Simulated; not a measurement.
**MnAl: strain energy, fitted**

MnAl, P4/mmm, a = 2.733 Å, c = 3.409 Å. The structure is a Materials Project entry; whether it is the stable form wasn't checked. The program: PBEsol, PAW, 420 eV, Γ-centred 16×16×12 mesh on 2 atoms, Gaussian smearing 0.10 eV; collinear spin, largest moment 2.2 μB. Series: biaxial strain in the a-b plane, c and atoms relaxed; x is the strain in per cent. y is the free energy over the unstrained cell, V0 = 12.731 Å³/atom.

```tsv
x (%)	y (meV/atom)
-3.0	?
-2.0	6.51
-1.0	1.63
0.0	0.00
1.0	1.60
2.0	6.15
3.0	13.04
```

Q: Fit y = c2 x² + c3 x³ to the other rows, turn c2 into a modulus, and predict the missing energy.

A: Least squares on the rows shown. y = 1.566 x² − 0.03660 x³. In eV per unit strain² c2 is 15.66; M is the biaxial modulus (E = M V0 ε²): 15.66 × 160.2 / (12.731) = 197 GPa. With a term in x⁴ added, the coefficient of x² becomes 1.634, 4 % more, which shows how far this figure hangs on the form. At x = -3.0 the fit asked for gives 15.08 meV/atom. The run gave 14.80 meV/atom, so the fit is 0.28 meV/atom too high, 1.9 % of the span of the series, against an rms of 0.09 meV/atom on the fitted rows. The row lies outside the fitted range. With a term in x⁴ added, a fit to the same known rows predicts 14.26 meV/atom, which misses by about as much or more on the other side: the known rows don't fix the higher terms.

Only parallel moments were tried here.

Wall time of the runs with 2 atoms in the input, where recorded: PBEsol single point, 17 s; PBEsol cell relaxation (6 runs), 1.9 to 2.5 min each. They ran on one thread (processor not recorded). This isn't a like-for-like benchmark. The program was a development build.
